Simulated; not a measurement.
# Structures of NbRu3: which is lowest?

Plane-wave DFT with scalar-relativistic PAW potentials, cutoff 420 eV, Γ-centred meshes chosen by cell and gap, Gaussian smearing with energies taken to zero width. Every cell was relaxed (cell and atoms) in a run of its own, within the symmetry of its start. Functional: PBE.

Relaxed structures (starts from databases or built by putting these elements on another compound's sites):
A. Fm-3m, 4 atoms in the computed cell, a = 6.225 Å; sites (symmetry × multiplicity) Nb m-3m × 4, Ru -43m × 8 + m-3m × 4; start: built
B. Pm-3m, 4 atoms in the computed cell, a = 3.894 Å; sites (symmetry × multiplicity) Nb m-3m × 1, Ru 4/mm.m × 3; start: database
C. I4/mmm, 4 atoms in the computed cell, a = 3.882 Å, c = 7.860 Å; sites (symmetry × multiplicity) Nb 4/mmm × 2, Ru -4m2 × 4 + 4/mmm × 2; start: built

Task: Rank them by energy. Could pressure change the order?

Result:
```csv
structure,group,E − E(lowest) (meV/atom),V (Å³/atom),gap on mesh (eV)
B,Pm-3m,0.0,14.76,0.00
C,I4/mmm,55,14.81,0.00
A,Fm-3m,369,15.08,0.00
```

B is lowest, 55 meV/atom under C. The lowest is also the densest of these, so pressure wouldn't bring one of the others in at first order. Other structures may lie lower than all of these, and vibrations aren't counted.

Cost: 3 timed runs behind this (PBE cell relaxation; inputs of 4 atoms) needed 14 s to 5.4 min of wall time each, on one thread of various AMD EPYC and Arm Neoverse processors. Launch command: `dft run input.yaml --threads 1 --pin off --max-ram 2560MiB --backend cpu --events-out ev --progress --plain --runs-dir out`. The hosts were shared with other jobs. The program was a development build.
